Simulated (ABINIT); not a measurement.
The system is Li2S.

```
S Li
1.0
     0.00000    2.84450    2.84450
     2.84450    0.00000    2.84450
     2.84450    2.84450    0.00000
S Li
1 2
Direct
  0.00000 0.00000 0.00000
  0.75000 0.75000 0.75000
  0.25000 0.25000 0.25000
```

Base run:

```yaml
Program: ABINIT 10.8.3 (patched build)
Functional: PBE
Potentials_or_basis: JTH PAW PBE v2.0
Cutoff: 544 eV
k_mesh: 6 × 6 × 6
Occupations: fermi-dirac, width 0.05 eV
Spin: no spin polarisation
```

Its results: band gap on the k mesh 3.38 eV, indirect (least direct gap 4.28 eV); pressure 0.0 GPa.

Q: After a change of settings the same cell gave: band gap on the k mesh 3.67 eV, indirect (least direct gap 4.27 eV); pressure 0.0 GPa. Which change was it?
A. functional from PBE to RPBE; k mesh from 6 × 6 × 6 to 8 × 8 × 8
B. k mesh from 6 × 6 × 6 to 5 × 5 × 5
C. potentials or basis from JTH PAW PBE v2.0 to SG15 NC PBE v1.2; cutoff from 544 eV to 1007 eV; k mesh from 6 × 6 × 6 to 8 × 8 × 8
D. potentials or basis from JTH PAW PBE v2.0 to PseudoDojo NC SR PBE v0.4.1 standard; cutoff from 544 eV to 1007 eV; k mesh from 6 × 6 × 6 to 8 × 8 × 8

A: B.

Caveats: an odd mesh through Γ misses points on the zone boundary, where band edges often lie (some runs).

Not every run made on this cell is shown here.

Time and hardware: 11 timed runs behind this (inputs of 3 atoms) took 4.5 s to 1.7 min of wall time each (median 17 s), on one thread of various Arm Neoverse and Intel Xeon processors. For example: PBE single point (4 runs), 4.5 to 17 s each; RPBE band structure, 57 s; PBE band structure (3 runs), 81 s to 1.7 min each. Each time covers all that its run computed. The hosts were shared with other jobs.
